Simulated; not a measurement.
**Structures of Nb$_{2}$C: which is lowest?**

Plane-wave DFT with scalar-relativistic PAW potentials, cutoff 500 eV, Γ-centred meshes chosen by cell and gap, Gaussian smearing with energies taken to zero width. Every cell was relaxed (cell and atoms) in a run of its own, within the symmetry of its start. Functional: r2SCAN.

Relaxed structures (starts from databases or built by putting these elements on another compound's sites):
A. I4/mcm, 6 atoms in the computed cell, a = 5.520 Å, c = 5.127 Å; sites (symmetry × multiplicity) Nb m.2m × 8, C 422 × 4; start: built
B. P-3m1, 3 atoms in the computed cell, a = 3.133 Å, c = 4.983 Å; sites (symmetry × multiplicity) Nb 3m. × 2, C -3m. × 1; start: database

Question: Rank them by energy. Could pressure change the order?

Answer:
| structure | group | E − E(lowest) (meV/atom) | V (Å³/atom) | gap on mesh (eV) |
| --- | --- | --- | --- | --- |
| B | P-3m1 | 0.0 | 14.12 | 0.00 |
| A | I4/mcm | 386 | 13.02 | 0.00 |

B is lowest, 386 meV/atom under A. A is denser by 1.10 Å³/atom, so pressure favours it: ΔE/ΔV, with ΔE in eV and 1 eV/Å³ = 160.2 GPa, gives about 56 GPa for equal enthalpy if both cells were rigid; at such pressures compression changes ΔV much, so this is a scale only. Other structures may lie lower than all of these, and vibrations aren't counted.

Of two timed runs behind this (r2SCAN cell relaxation; inputs of 3 to 6 atoms), the shorter took 96 s of wall time and the longer 4.4 min, on one thread of Intel Xeon at 2.5 GHz (Skylake/Cascade Lake), where recorded. Launch command of the longer: `dft run input.yaml --threads 1 --pin off --max-ram 2560MiB --backend cpu --events-out ev --progress --plain --runs-dir out`. Some hosts were shared, and the program was a development build.
